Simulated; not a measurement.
**Co: other elements on the same sites**

These are results of an electronic-structure code, DFT PBEsol, scalar-relativistic, plane waves, PAW, not measurements. (420 eV cutoff, 18×18×6 k-mesh, Gaussian smearing of 0.10 eV, collinear spin)

Starting point, cell and atoms relaxed:

```
Co
1.0
     2.45521    0.00000    0.00000
    -1.22761    2.12628    0.00000
     0.00000    0.00000    7.96484
Co
4
Cartesian
  0.0000 0.0000 0.0000
  0.0000 1.4175 1.9912
  0.0000 0.0000 3.9824
  1.2276 0.7088 5.9736
```

Each substitution replaces an element on all its sites; cell and atoms are then relaxed within the symmetry of the start. The crystals needn't be the stable forms of their compositions. Lengths are those of the primitive cell. Mesh and smearing follow each crystal's size and gap, and collinear spin was kept, from parallel moments, in Co, Ni alone; the others ran without spin polarisation.

Energies of formation count from the elements' standard states in the same functional (gases as molecules, bromine and mercury as crystals, carbon as graphite, phosphorus as black phosphorus), at zero temperature and without zero-point motion.

Spin-orbit coupling is left out, which matters for the bands and energies of heavy elements.

```tsv
change	formula	V (Å³/atom)	a (Å)	b (Å)	c (Å)	gap (eV)	space group	ΔH_f (eV/atom)	moment (μB/cell)
none	Co	10.40	2.455	2.455	7.965	metal	P6_3/mmc (194)	0.006	6.39
Co→Ba	Ba	58.42	4.360	4.360	14.193	metal	P6_3/mmc (194)	0.017	0.00
Co→Ni	Ni	10.39	2.446	2.446	8.024	metal	P6_3/mmc (194)	0.012	2.48
Co→Fe	Fe	9.85	2.417	2.417	7.791	metal	P6_3/mmc (194)	0.032	0.00
Co→Mn	Mn	10.32	2.454	2.454	7.917	metal	P6_3/mmc (194)	0.055	0.00
```

Timing: 10 of the runs behind this needed 3.7 s to 5.3 min of wall time each (median 43 s), on 1 to 8 threads of Arm Neoverse V1 or Intel Xeon at 2.7 GHz (where recorded). Launch command of the longest: `dft run input.yaml --threads 1 --pin off --max-ram 2560MiB --backend cpu --events-out ev --progress --plain --runs-dir out`. Some hosts were shared, so the times are rough. The program was a development build.
